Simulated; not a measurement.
# ScCuO2, relaxed, part 2 of 2

Wanted: the geometry at rest of ScCuO2 (a crystal from a database, its volume scaled a little), relaxing cell and atoms, and its electronic structure there.

DFT, r2SCAN, collinear spin, plane waves, PAW. Relaxing cell and atoms. The steps go on from the part before.

## 6. Fields in real space

Maps in the plane spanned by a and b at height 0.250 along c (axes of the input's cell), one cell: a runs left to right (10 points from zero), b bottom to top (10 points), 120° apart. Inside the augmentation spheres the fields are the smooth ones.

Valence density. Ten steps from '0' (0.06 e/Å³) to '9' (50.20 e/Å³), finer at the low end (step k begins (100^(k/10) - 1)/99 of the way up):
```
0002332000
0026762000
0269962000
0379830000
1366310000
0222000000
0000000000
0000000000
0000000000
0000010000
```

ELF. Ten even steps from '0' (0.09) to '9' (0.86):
```
0111111110
1113631110
1139931100
1169611000
1133111001
1111110001
1111000000
1110000000
0000011000
0011111110
```

Atoms within 0.2 Å of the plane, in fractions of a and b: Cu at (0.33, 0.67).

Scans along the contacts give these minima of the density:

| contact | length (Å) | minimum at (fraction) | density (e/Å³) | ELF |
| --- | --- | --- | --- | --- |
| Cu1–O5 | 1.821 | deep in a PAW sphere | – | – |
| Sc3–O5 | 2.117 | 0.50 | 0.481 | 0.15 |

## 7. Summary of results

The summary covers parts 1 to 2.

```
                            quantity                                                                        value
                               moves                                                                            3
                       energy gained                                                                 1.6 meV/atom
                        largest move                                                                       0.00 Å
space group (0.01 Å), before / after                                                          P6_3/mmc / P6_3/mmc
                                cell  a = 3.216 Å, b = 3.216 Å, c = 11.351 Å, α = 90.00°, β = 90.00°, γ = 120.00°
                              volume                                                       12.71 Å³/atom (-1.3 %)
                 pressure at the end                                                                     0.00 GPa
                          gap (mesh)                                                              2.58 eV, direct
                       Bader charges                                                Cu +0.58, Sc +2.09, O -1.34 e
                             moments                                                                         none
```

In words: The volume shrank by 1.3 %, and the atoms end where they began within the cell; the energy fell by 1.6 meV per atom. The levels show a gap of 2.58 eV, direct at the points sampled; within 0.7 eV of the edges the states project mainly on Cu d (72 %) and O p (17 %) below and Sc d (53 %) and Cu s (14 %) above. A semilocal functional usually gives too small a gap. By Bader's partition Sc gives up most (+2.09 e) and O takes most (-1.34 e). The spin density vanishes in this state.

Caveats: an input typed no starting moments.

The run behind this (8 atoms in its input) took 5.5 min on 2 threads (processor not recorded). Command: `dft run input.yaml --threads 2 --pin off --max-ram 4096MiB --backend cpu --events-out ev --progress --plain --runs-dir out`. The program was a development build.
